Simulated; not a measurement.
Trial inputs on Mg

The reference input for the program (plane-wave DFT with PAW):

```yaml
crystal:
  lattice:
    - [-1.83599163, 1.83599163, 1.67940402]
    - [1.83599163, -1.83599163, 1.67940402]
    - [1.83599163, 1.83599163, -1.67940402]
  atoms:
    - { symbol: Mg, position: [0.0, 0.0, 0.0] }
basis:
  ecutwfc: 420
kpoints:
  mp_grid: { grid: [10, 10, 10] }
hamiltonian:
  xc: pbe
scf:
  occupations: { method: gaussian, width: 0.1 }
output:
  forces: true
  stress: true
  eigenvalues: true
```

Command:

```bash
dft run input.yaml --threads 1 --pin off --max-ram 1331MiB --backend cpu --events-out ev --progress --plain --runs-dir out
```

The run converges in 6 SCF iterations on 102 irreducible k-points: pressure 0.64 GPa, no gap. Time: 2.1 s on 1 thread of Arm Neoverse N1, on a shared host, peak memory 0.27 GiB.

These settings were drawn at random to show what each does; none of the numbers is a converged property of the crystal. Each trial's input is given as a difference from the reference's; energies are extrapolated to zero smearing where there is one, and pressure is positive in compression. Charged cells sit in a uniform background, and their pressures hang on that convention.

Trial 1 (volume scaled):

```diff
 crystal:
   lattice:
-    - [-1.83599163, 1.83599163, 1.67940402]
-    - [1.83599163, -1.83599163, 1.67940402]
-    - [1.83599163, 1.83599163, -1.67940402]
+    - [-1.6929444886, 1.6929444886, 1.5485570486]
+    - [1.6929444886, -1.6929444886, 1.5485570486]
+    - [1.6929444886, 1.6929444886, -1.5485570486]
-basis:
-  ecutwfc: 420
+basis: {}
 kpoints:
-  mp_grid: { grid: [10, 10, 10] }
+  mp_grid: { kspacing: 0.94 }
 hamiltonian:
-  xc: pbe
+  xc: lda
 scf:
+  n_extra_bands: 20
```

The run converges in 6 SCF iterations on 6 irreducible k-points: pressure 10.85 GPa. It took 0.54 s.

Trial 2 (volume scaled):

```diff
 crystal:
   lattice:
-    - [-1.83599163, 1.83599163, 1.67940402]
-    - [1.83599163, -1.83599163, 1.67940402]
-    - [1.83599163, 1.83599163, -1.67940402]
+    - [-1.8541709472, 1.8541709472, 1.696032864]
+    - [1.8541709472, -1.8541709472, 1.696032864]
+    - [1.8541709472, 1.8541709472, -1.696032864]
 basis:
-  ecutwfc: 420
+  ecutwfc: 180
 kpoints:
-  mp_grid: { grid: [10, 10, 10] }
+  mp_grid: { grid: [8, 8, 8], shift: [0, 0, 0.5] }
 hamiltonian:
-  xc: pbe
+  xc: lda
```

The run converges in 6 SCF iterations on 90 irreducible k-points: pressure -3.44 GPa (unreliable at so low a cutoff), no gap. It took 0.91 s. It warns that the cutoff lies under the recommended one, 420 eV for these potentials; that the mesh lowers the symmetry.

Trial 3 (volume scaled far):

```diff
 crystal:
   lattice:
-    - [-1.83599163, 1.83599163, 1.67940402]
-    - [1.83599163, -1.83599163, 1.67940402]
-    - [1.83599163, 1.83599163, -1.67940402]
+    - [-3.1395015256, 3.1395015256, 2.871740479]
+    - [3.1395015256, -3.1395015256, 2.871740479]
+    - [3.1395015256, 3.1395015256, -2.871740479]
+total_charge: 0.1
 basis:
-  ecutwfc: 420
+  ecutwfc: 440
 kpoints:
-  mp_grid: { grid: [10, 10, 10] }
+  mp_grid: { grid: [4, 4, 4] }
 hamiltonian:
+  dispersion: d3bj
 scf:
+  max_iter: 50
```

The run converges in 6 SCF iterations on 13 irreducible k-points: pressure -0.84 GPa (with the neutralising background of the charged cell), no gap. It took 1.9 s.

Trial 4:

```diff
 crystal:
   lattice:
-    - [-1.83599163, 1.83599163, 1.67940402]
-    - [1.83599163, -1.83599163, 1.67940402]
-    - [1.83599163, 1.83599163, -1.67940402]
+    - [-1.804867115, 1.804867115, 1.6509340451]
+    - [1.804867115, -1.804867115, 1.6509340451]
+    - [1.804867115, 1.804867115, -1.6509340451]
   atoms:
-    - { symbol: Mg, position: [0.0, 0.0, 0.0] }
+    - { symbol: Mg, position: [0.0, 0.0, 0.0], spin: 5.0 }
+total_charge: 0.25
 kpoints:
-  mp_grid: { grid: [10, 10, 10] }
+  mp_grid: { kspacing: 0.75 }
 hamiltonian:
-  xc: pbe
+  xc: 3
 scf:
-  occupations: { method: gaussian, width: 0.1 }
+  occupations: { method: tetrahedron }
+  lower_state_search: "off"
+  mixing: { algorithm: broyden, beta: 0.16, ndim: 1, q_tf: 1.2 }
+  initial_density: { chi_scale: 0, normalization: atom }
+  convergence: { dr2_threshold: "1e-3 eV" }
+  max_iter: 68
 output:
+  populations: true
+magnetization:
+  spin_polarized: true
```

The program refuses the input:

```text
Error: YAML parse error: error: line 14 column 7: hamiltonian.xc: expected a functional name (`lda`, `pbe`, `pbesol`, `rpbe`, `revpbe`, `blyp`, `pbe0`, `revpbe0`, `b3lyp`, `b3lyp5`, `hse06`, `wpbeh`, `hiss`, `lc_wpbe`, `cam_b3lyp`, `hf`, `r2scan` …), a composition map {exchange, correlation, exx} …
```

Next try, with these keys changed back:

```diff
 hamiltonian:
-  xc: 3
+  xc: pbe
```

The run converges in 25 SCF iterations on 13 irreducible k-points: pressure 7.05 GPa (with the neutralising background of the charged cell), no gap, cell moment 0.00 μB. It took 4 s. It warns that the printed bands weren't solved further after the SCF; that the SCF threshold is loose for the forces; that the starting moments were lost; that the state wasn't tested for a lower one; that the SCF threshold is loose for the stress; that forces and stress under tetrahedra may miss the energy's slope.

Trial 5:

```diff
 basis:
+  ecutrho_ratio: 4
 kpoints:
-  mp_grid: { grid: [10, 10, 10] }
+  mp_grid: { grid: [6, 6, 6] }
 hamiltonian:
+  dispersion: d3bjatm
 scf:
+  eigensolver: { kind: davidson, full_accuracy: true }
+  max_iter: 64
```

The run converges in 6 SCF iterations on 30 irreducible k-points: pressure -1.15 GPa, no gap. It took 1.6 s.

Trial 6 (volume scaled):

```diff
 crystal:
   lattice:
-    - [-1.83599163, 1.83599163, 1.67940402]
-    - [1.83599163, -1.83599163, 1.67940402]
-    - [1.83599163, 1.83599163, -1.67940402]
+    - [-1.9123329649, 1.9123329649, 1.7492343736]
+    - [1.9123329649, -1.9123329649, 1.7492343736]
+    - [1.9123329649, 1.9123329649, -1.7492343736]
 basis:
-  ecutwfc: 420
+  xc_grid: 3
 hamiltonian:
-  xc: pbe
+  xc: rpbe
 scf:
-  occupations: { method: gaussian, width: 0.1 }
+  occupations: { method: tetrahedron_uncorrected }
+  max_iter: 80
+  convergence: { dr2_threshold: "1e-10 eV" }
```

The run converges in 6 SCF iterations on 102 irreducible k-points: pressure -2.28 GPa, no gap. It took 2.4 s. It warns that the printed bands weren't solved further after the SCF.

Trial 7:

```diff
 kpoints:
-  mp_grid: { grid: [10, 10, 10] }
+  mp_grid: { grid: [4, 4, 4] }
 scf:
-  occupations: { method: gaussian, width: 0.1 }
+  occupations: { method: gaussian, width: 0.062 }
+dielectric:
+  field_mesh: kpoints
```

The program refuses the input:

```text
Error: dielectric: with output.stress: true / relax.cell: / md.ensemble: npt_langevin / elastic: — a dielectric run assembles no stress — the request is not carried onto its reference SCF, so the run would end without the tensor the deck asked for; drop the stress request and compute the stress in a separate scf run of the same crystal
```

Next try, with these keys changed back:

```diff
-dielectric:
-  field_mesh: kpoints
```

The run converges in 6 SCF iterations on 13 irreducible k-points: energy 26.4 meV per atom below the reference, pressure 0.30 GPa, no gap. It took 0.66 s.

Trial 8:

```diff
 scf:
-  occupations: { method: gaussian, width: 0.1 }
+  occupations: { method: methfessel_paxton, width: 0.17 }
```

The run converges in 4 SCF iterations on 102 irreducible k-points: energy 0.16 meV per atom below the reference, pressure 0.63 GPa, no gap. It took 2 s.